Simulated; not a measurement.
**Ti3Ni: the effect of functional**

Crystal: Ti3Ni.

```
CELL_PARAMETERS angstrom
3.93518 0.00000 0.00000
0.00000 3.93518 0.00000
0.00000 0.00000 3.93518
ATOMIC_POSITIONS crystal
Ni 0.00000 0.00000 0.00000
Ti 0.50000 0.50000 0.00000
Ti 0.50000 0.00000 0.50000
Ti 0.00000 0.50000 0.50000
```

The cell comes from a database or a generator and needn't be the stable form of this composition.

Alike in all runs:

| Item | Value |
| --- | --- |
| Program | unnamed code |
| Task | band structure |
| Potentials or basis | all-electron LAPW, scalar-relativistic |
| Basis error allowed | 0.002 eV/atom |
| k mesh | 7 × 7 × 7 |
| Occupations | fermi-dirac, width 0.05 eV |
| Spin | collinear spin, ferromagnetic start |
| Starting moments | [1.0, 1.0, 1.0, 1.0] μB |

| functional | cutoff | pressure (GPa) | moment (μB) |
| --- | --- | --- | --- |
| PBEsol | 221 eV (chosen from the basis error) | ? | ? |
| LDA | 221 eV (chosen from the basis error) | -10.0 | 0.00 |
| r2SCAN | 222 eV (chosen from the basis error) | -0.8 | 1.48 |

**Question.** What does the run with functional PBEsol give?

**Answer.** Pressure -5.1 GPa; moment 0.00 μB.

Caveats: the starting moments weren't kept (some runs).

Wall time of the runs with 4 atoms in the input: LDA band structure, 13 s; PBEsol band structure, 14 s; r2SCAN band structure, 26 s. They ran on 4 threads of Arm Neoverse V1. The times give a sense of scale, and aren't a controlled comparison. The hosts were shared with other jobs. The program was a development build.
